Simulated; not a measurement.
# TaV$_{2}$: all-electron results

```
Ta V
1.0
     0.00000    3.58000    3.58000
     3.58000    0.00000    3.58000
     3.58000    3.58000    0.00000
Ta V
2 4
Direct
  0.50000 0.50000 0.50000
  0.75000 0.75000 0.75000
  0.12500 0.12500 0.12500
  0.62500 0.12500 0.12500
  0.12500 0.12500 0.62500
  0.12500 0.62500 0.12500
```

Atoms are numbered in the order listed.

The cell is COD entry 1527465, as deposited and not checked against the literature; nothing was relaxed.

Spin–orbit coupling is left out, though it moves levels of the heavy atoms by tenths of an eV or more.

Levels of theory: DFT, PBE, all-electron LAPW, scalar-relativistic; DFT, PBE, PAW with the program's default frozen-core files, scalar-relativistic.

For LAPW: a Γ-centred 8×8×8 k mesh, Fermi–Dirac smearing of 0.05 eV, basis error target 1 meV/atom, spin-polarised from start moments V3 1.5, V4 1.5, V5 1.5, V6 1.5 μB (the moments died away, and the run ended non-magnetic). PAW takes a cutoff of 420 eV at this cell. The runs share mesh, smearing and spin set-up. Values come from LAPW unless marked.

```yaml
Löwdin_charges_with_0.71_e_of_the_cell_spilling_out_of_the_atomic_basis_so_their_sizes_and_signs_hang_on_that_basis: Ta1 0.04, V3 0.16 e
Volume_per_atom: 15.29 Å³
```

(1) Give the computed value. Density of states at the Fermi level (0.2 eV bin).

(2) Give the computed value. Pressure at this cell.

(3) Predict this quantity. Bader charges (from the PAW run).

(4) Give the computed value. Band gap.

Answers

(1) 11.20 states/eV per cell.

(2) -2.13 GPa.

(3) Ta1 +0.13, V3 -0.06 e.

(4) None at this level of theory (metallic, semimetallic, or a small gap that the functional closes).

Cost: of two timed runs behind this (inputs of 6 atoms), the shorter took 41 s of wall time and the longer 2.8 min, on 2 threads (processor not recorded). The program was a development build.
